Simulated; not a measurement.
How much does the functional matter for the cell of ZrGeS?

The starting cell is an entry of the Crystallography Open Database (1964):

```xyz
6
Lattice="3.6260 0.0000 0.0000 0.0000 3.6260 0.0000 0.0000 0.0000 8.0190" Properties=species:S:1:pos:R:3 pbc="T T T"
Zr    0.0000    1.8130    2.2132
Zr    1.8130    0.0000    5.8058
Ge    0.0000    0.0000    0.0000
Ge    1.8130    1.8130    0.0000
S     0.0000    1.8130    4.9878
S     1.8130    0.0000    3.0312
```

Atoms and cell were relaxed at zero pressure with plane-wave PAW DFT (one set of PAW datasets, made under PBE, for all functionals; 420 eV, r2SCAN 500 eV; 9×9×4 Γ-centred mesh, fermi-dirac occupations of width 0.100 eV; no spin polarisation, no spin-orbit coupling, no dispersion correction), keeping the symmetry (P4/nmm, No. 129).

What cells and energies do LDA, PBEsol, PBE, r2SCAN give?

The relaxed conventional cells:

```json
{"functional": "LDA", "a (Å)": "3.576", "c (Å)": "7.934", "volume (Å³/atom)": "16.91", "formation energy (eV/atom)": "-1.323"}
{"functional": "PBEsol", "a (Å)": "3.603", "c (Å)": "7.987", "volume (Å³/atom)": "17.28", "formation energy (eV/atom)": "-1.278"}
{"functional": "PBE", "a (Å)": "3.651", "c (Å)": "8.085", "volume (Å³/atom)": "17.96", "formation energy (eV/atom)": "-1.165"}
{"functional": "r2SCAN", "a (Å)": "3.640", "c (Å)": "8.068", "volume (Å³/atom)": "17.82", "formation energy (eV/atom)": "-1.312"}
{"functional": "the entry", "a (Å)": "3.626", "c (Å)": "8.019", "volume (Å³/atom)": "17.57", "formation energy (eV/atom)": "–"}
```

LDA gives the smallest volume and PBE the largest, 6.2 % more, the usual order, since LDA overbinds and PBE's gradient terms loosen the lattice. Against the entry's volume: LDA -3.8 %, PBEsol -1.7 %, PBE +2.2 %, r2SCAN +1.4 %. No verdict is drawn from this: the entry is old or was flagged in a check, so the entry may be off as well as the functionals. The formation energies span 0.16 eV an atom, lowest under LDA.

Caveats: each relaxation keeps the start's symmetry, so a distorted cell may lie lower; computed cells are at 0 K with fixed nuclei, while the entry holds thermal expansion, often some tenths of a per cent in volume and more in soft crystals; formation energies are at zero smearing against the elements' usual phases under the same functional, gases as free molecules, uncorrected.

Time and hardware: 5 timed runs behind this (inputs of 6 atoms) took 38 to 98 s of wall time each (median 44 s), on 2 threads of Arm Neoverse V1. Launch command: `dft run input.yaml --threads 2 --pin off --max-ram 5632MiB --backend cpu --events-out ev --progress --plain --runs-dir out`. The hosts were shared, so the times are rough. The program was a development build.
